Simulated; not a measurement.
A crystal relaxed with r2SCAN in a PAW code has space group R-3m:H (No. 166) and a = 4.383 Å, c = 22.372 Å.

| atom | site | x | y | z |
| --- | --- | --- | --- | --- |
| Ca | 6c | 0.3333 | 0.6667 | 0.8978 |
| Xx | 3b | 0.6667 | 0.3333 | 0.8333 |
| I | 3a | 0.0000 | 0.0000 | 0.0000 |

The r2SCAN gap is indirect, 1.88 eV (Γ to F), below the direct gap of 2.19 eV at F. With PBE the valence top lies at Γ and the conduction bottom at F, 1.54 eV higher; the smallest vertical gap, at F, is 1.85 eV. Meshes: r2SCAN 8×8×8, PBE 8×8×8.

Task: Which element is Xx?
A. Sb
B. Bi
C. N
D. As

Result: D. Xx is As: a 4-atom cell of Ca₂AsI started from a crystallographic database. Around Ca lie 3 As at 2.91 Å and 3 I at 3.41 Å; around As lie 6 Ca at 2.91 Å; around I lie 6 Ca at 3.41 Å.

(Simulation; spin polarisation is off.)

Spin-orbit coupling is left out, which matters wherever the heavy atoms make up the band edges.

Run times: 5 timed runs behind this (inputs of 4 atoms) needed 8.1 to 26 s of wall time each (median 12 s), on 2 threads (processor not recorded). The program was a development build.
